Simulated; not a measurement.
**How much do the gradients of BaCeO3 depend on the method?**

Cell: a computed structure from the Materials Project (it need not be an observed phase), atoms as given.

Space group Pnma (No. 62); a = 6.2476, b = 8.8126, c = 6.2597 Å.

```csv
site,Wyckoff,site symmetry,x,y,z
Ba,4c,.m.,0.0233,0.2500,0.5067
Ce,4a,-1,0.5000,0.0000,0.5000
O9,4c,.m.,0.4827,0.2500,0.4252
O13,8d,1,0.2783,0.0404,0.7775
```

One atom of each set is listed.

First run. Computed with an electronic-structure code: DFT, PBE, plane waves and PAW, scalar-relativistic, 420 eV cutoff, Γ-centred 4×3×4 k-points, Fermi–Dirac smearing 0.02 eV.

```tsv
site	V_zz (10²¹ V/m²)	η
Ba	-7.11	0.07
Ce	3.14	0.79
O9	0.86	0.80
O13	0.97	0.96
```

Second run. The same atoms and settings, except that the functional is r2SCAN and the cutoff is 500 eV.

Question: What does the second run give?

Answer: 

```tsv
site	V_zz	η	change of V_zz
Ba	-7.43	0.08	-0.32
Ce	3.12	0.82	-0.02
O9	0.91	0.75	+0.05
O13	0.98	0.98	+0.01
```

The largest change of V_zz is on Ba, from -7.11 to -7.43. In per cent, |V_zz| changes by +5 on Ba, -1 on Ce, +1 to +6 on O (all sites that start above 0.5).

Without spin–orbit coupling the gradients at and beside Ce can be off by some per cent, at some sites by more.

Run times: of two timed runs behind this (inputs of 20 atoms), the shorter took 79 s of wall time and the longer 5.2 min, on one thread of Intel Xeon Platinum 8259CL (Skylake/Cascade Lake). Launch command: `dft run input.yaml --threads 1 --pin off --max-ram 2560MiB --backend cpu --events-out ev --progress --plain --runs-dir out`. The hosts were shared with other jobs. The program was a development build.
